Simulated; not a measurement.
Space group Pm-3m (No. 221). a = 2.837 Å, b = 2.837 Å, c = 2.837 Å, α = 90.00°, β = 90.00°, γ = 90.00°
| atom | site | symmetry | x | y | z |
| --- | --- | --- | --- | --- | --- |
| Mn | 1a | m-3m | 0.0000 | 0.0000 | 0.0000 |
| V | 1b | m-3m | 0.5000 | 0.5000 | 0.5000 |

Equation of state of this MnV structure (not necessarily the ground state), with shape and atoms relaxed at each volume where symmetry leaves them free. It has no gap at any of these volumes. Method: DFT PBEsol, scalar-relativistic, plane waves, PAW.

Cutoff 420 eV; k points 14×14×14 on the computed 2-atom cell (Γ-centred); Gaussian smearing, width 0.10 eV; no spin polarisation.

```json
{"V (Å³/atom)": "10.047", "E − E(largest V) (meV/atom)": "89.75", "P (GPa)": "44.09"}
{"V (Å³/atom)": "10.389", "E − E(largest V) (meV/atom)": "10.43", "P (GPa)": "30.40"}
{"V (Å³/atom)": "10.732", "E − E(largest V) (meV/atom)": "-41.74", "P (GPa)": "18.68"}
{"V (Å³/atom)": "11.074", "E − E(largest V) (meV/atom)": "-70.69", "P (GPa)": "8.64"}
{"V (Å³/atom)": "11.417", "E − E(largest V) (meV/atom)": "-79.78", "P (GPa)": "0.04"}
{"V (Å³/atom)": "11.759", "E − E(largest V) (meV/atom)": "-71.80", "P (GPa)": "-7.33"}
{"V (Å³/atom)": "12.102", "E − E(largest V) (meV/atom)": "-49.22", "P (GPa)": "-13.63"}
{"V (Å³/atom)": "12.558", "E − E(largest V) (meV/atom)": "0.00", "P (GPa)": "-20.62"}
```

Q: Fit a third-order Birch–Murnaghan equation to E(V).

A: V0 = 11.42 Å³/atom, B0 = 265 GPa, B0' = 4.1.

Wall times with 2 atoms in the input, where recorded: PBEsol single point (7 runs), 2.7 to 3.7 s each on one thread; PBEsol cell relaxation, 3.1 s on 4 threads. They ran on Arm Neoverse V1. Launch command of the longest: `dft run input.yaml --threads 1 --pin off --max-ram 2560MiB --backend cpu --events-out ev --progress --plain --runs-dir out`. This isn't a like-for-like benchmark. The hosts were shared, and the program was a development build.
